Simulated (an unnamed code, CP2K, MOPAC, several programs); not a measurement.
Energy against volume for CsCaH3 (Pm-3m) from a database structure, at fixed shape and fractional coordinates, computed by several methods (PBE and r2SCAN, where shown, with plane waves in the unnamed code); the cell shown is that of r2SCAN. Space group Pm-3m (No. 221), cubic; conventional cell a = 4.604 Å, 19.52 Å³ an atom. Around Cs lie 12 H at 3.26 Å; around Ca lie 6 H at 2.30 Å; around H lie 2 Ca at 2.30 Å and 4 Cs at 3.26 Å. Calculated for a static, non-magnetic cell. Energies count from each curve's lowest point; fits are third-order Birch-Murnaghan.

```cif
data_structure
_symmetry_space_group_name_H-M 'Pm-3m'
_symmetry_Int_Tables_number 221
_cell_length_a 4.6042
_cell_length_b 4.6042
_cell_length_c 4.6042
_cell_angle_alpha 90.000
_cell_angle_beta 90.000
_cell_angle_gamma 90.000
_cell_volume 97.61
loop_
_atom_site_label
_atom_site_type_symbol
_atom_site_symmetry_multiplicity
_atom_site_Wyckoff_symbol
_atom_site_fract_x
_atom_site_fract_y
_atom_site_fract_z
_atom_site_occupancy
Cs1 Cs 1 a 0.00000 0.00000 0.00000 1
Ca1 Ca 1 b 0.50000 0.50000 0.50000 1
H1 H 3 c 0.50000 0.00000 0.50000 1
```

PM7 (MOPAC), on the shape of the cell shown, as a cluster of 40 atoms at the zone centre:
```tsv
V (Å³/atom)	E (meV/atom)
17.179	131.80
18.350	37.21
19.521	0.00
20.692	3.62
21.864	27.32
```
The points scatter about a smooth fit, so no fit is quoted.

Task: r2SCAN, on the shape of its own relaxed cell, gives
```
V (Å³/atom)  E (meV/atom)
     18.350          5.87
     18.936          1.37
     19.521          0.00
     20.107          1.36
     20.692          5.07
```
What equilibrium volume and bulk modulus follow?

Result: V₀ = 19.51 Å³ an atom and B₀ = 25 GPa.

Task: PBE/DZVP (CP2K), on the shape of the cell shown, gives
```
V (Å³/atom)  E (meV/atom)
     17.179         22.06
     18.350          3.18
     19.521          0.00
     20.692          8.72
     21.864         26.50
```
What equilibrium volume and bulk modulus follow?

Result: V₀ = 19.21 Å³ an atom and B₀ = 29 GPa.

light PBE (260 eV, its own mesh), on the shape of the cell shown:
```csv
V (Å³/atom),E (meV/atom)
17.959,27.28
18.740,13.45
19.521,4.42
20.302,0.00
21.083,1.53
21.864,7.96
```
The fit gives a pressure derivative B′ of -1.1, outside the usual 2 to 7: a trait of the method or a rough curve, so no modulus is quoted.

PBE/SZV (CP2K), on the shape of the cell shown:
```
V (Å³/atom)  E (meV/atom)
     17.179        127.74
     18.350         65.94
     19.521         27.71
     20.692          7.17
     21.864          0.00
```
The lowest point is an end point, so the minimum isn't bracketed.

Wall-clock times, where recorded: PBE single point in the unnamed code (6 runs, 5 atoms), 0.36 to 0.48 s each on 2 threads; r2SCAN single point in the unnamed code (5 runs, 5 atoms), 2.2 s each on 2 threads. They ran on Arm Neoverse V1. The hosts were shared, so the times are rough. The unnamed code was a development build.
